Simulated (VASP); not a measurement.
Wanted: the native input for a VASP 6.6.1 run.

```
Task                   : electric field gradients
Functional             : PBE
Potentials or basis    : VASP PAW PBE potentials, release 64 (Al, H, O)
Cutoff                 : 520 eV
k mesh                 : 4 × 4 × 3
Occupations            : fermi-dirac, width 0.02 eV
Spin                   : no spin polarisation
Dipole correction      : no
Further INCAR settings : LREAL = Auto; ALGO = Fast; EDIFF = 1e-08; NBANDS = 84
```

The structure of Al5HO8 lies in POSCAR:

```
Al5HO8
1.0
    5.6153273728      0.0000000000      0.0000000000
   -2.8076636864      4.8630161554      0.0000000000
    0.0000000000      0.0000000000      8.8241000000
Al H O
10 2 16
Direct
    0.3313900000      0.1656950000      0.1420800000
    0.6686100000      0.8343050000      0.6420800000
    0.8343050000      0.1656950000      0.1420800000
    0.1656950000      0.8343050000      0.6420800000
    0.3333333333      0.6666666667      0.3477600000
    0.6666666667      0.3333333333      0.8477600000
    0.6666666667      0.3333333333      0.4594100000
    0.3333333333      0.6666666667      0.9594100000
    0.8343050000      0.6686100000      0.1420800000
    0.1656950000      0.3313900000      0.6420800000
    0.0000000000      0.0000000000      0.9131600000
    0.0000000000      0.0000000000      0.4131600000
    0.1657900000      0.8342100000      0.2444300000
    0.8342100000      0.1657900000      0.7444300000
    0.6684200000      0.8342100000      0.2444300000
    0.3315800000      0.1657900000      0.7444300000
    0.0289300000      0.5144650000      0.5065900000
    0.9710700000      0.4855350000      0.0065900000
    0.4855350000      0.5144650000      0.5065900000
    0.5144650000      0.4855350000      0.0065900000
    0.0000000000      0.0000000000      0.5241600000
    0.0000000000      0.0000000000      0.0241600000
    0.6666666667      0.3333333333      0.2522900000
    0.3333333333      0.6666666667      0.7522900000
    0.1657900000      0.3315800000      0.2444300000
    0.8342100000      0.6684200000      0.7444300000
    0.5144650000      0.0289300000      0.0065900000
    0.4855350000      0.9710700000      0.5065900000
```

The cell comes from a database or a generator and needn't be the stable form of this composition.

One way to write it, as run:

INCAR

```
ALGO     = Fast           # electronic algorithm
EDIFF    = 1E-8           # SCF threshold, eV
ENCUT    = 520            # plane-wave cutoff, eV
GGA      = PE             # functional
ISIF     = 2              # what is computed and relaxed
ISMEAR   = -1             # smearing method
LASPH    = T              # aspherical terms in the spheres
LCHARG   = F              # write CHGCAR
LEFG     = T            
LREAL    = Auto         
LWAVE    = F              # write WAVECAR
NBANDS   = 84             # bands
NELM     = 60             # most SCF steps
PREC     = Accurate       # precision mode
SIGMA    = 0.02           # smearing width, eV
```

KPOINTS

```
k-points
0
Gamma
  4 4 3
```

Potentials or basis: VASP PAW PBE potentials, release 64 (Al, H, O).

Command:

```bash
$ cat potpaw_PBE.64/Al/POTCAR potpaw_PBE.64/H/POTCAR potpaw_PBE.64/O/POTCAR > POTCAR
$ mpirun -np 1 vasp_std > vasp.out
```

Results of the run:

| Property | Result |
| --- | --- |
| Pressure | 2.4 GPa |
| Largest force | 0.434 eV/Å |
| Band gap on the k mesh | 4.87 eV, direct |

Caveat: an odd mesh through Γ misses points on the zone boundary, where band edges often lie.

Wall time 4.7 min on 1 thread of Intel(R) Xeon(R) 6975P-C (Granite Rapids), with other jobs on the host, peak memory 0.4 GiB.
